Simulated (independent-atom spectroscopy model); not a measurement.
# Simulated characterisation of LiH₂N

Density 1.173 g/cm³ (from a cell in the Crystallography Open Database); formula mass 23.0 g/mol; mass fractions Li 30.2 %, H 8.8 %, N 61.0 %.

**Microprobe k-ratios.** k-ratios are calculated against notional pure-element standards by Monte Carlo with 8000 tracks; absorption is included, secondary fluorescence is not, and H to Be give no line. Absorption of lines under 1 keV comes from tables that are poor there, so their k-ratios are uncertain by tens of per cent; lines near an edge of the matrix are ill-defined too.

Beam 20 keV at normal incidence, take-off angle 52.5°.

| line | mass share (%) | k-ratio | k / mass fraction | escaping fraction | mean depth (nm) |
| --- | --- | --- | --- | --- | --- |
| N Kα | 61.0 | 0.442 | 0.72 | 0.40 | 3100 |

**Electron backscattering and penetration.** Simulated by single-scattering Monte Carlo in a thick homogeneous target (6000 tracks per energy, so values carry statistical noise): Dirac partial-wave elastic cross sections of free atoms and continuous slowing down by the Joy-Luo formula, without straggling or secondary electrons. Tracks are followed down to 3 % of the beam energy or 100 eV, whichever is larger.

Beam tilt 60° from the normal.

| beam (keV) | backscatter coefficient | mean exit energy / beam energy | depth holding 99 % of tracks (nm) | median deposition depth (nm) | radius holding 90 % of exits (nm) |
| --- | --- | --- | --- | --- | --- |
| 2 | 0.20 | 0.59 | 100 | 29 | 91 |
| 5 | 0.19 | 0.60 | 500 | 140 | 440 |
| 7 | 0.20 | 0.59 | 900 | 260 | 790 |

Of two timed runs behind this (inputs of 16 atoms), the shorter took 0.31 s of wall time and the longer 0.52 s, on one thread of Intel Xeon at 2.6 GHz (Ice Lake). The hosts were shared, so the times are rough.
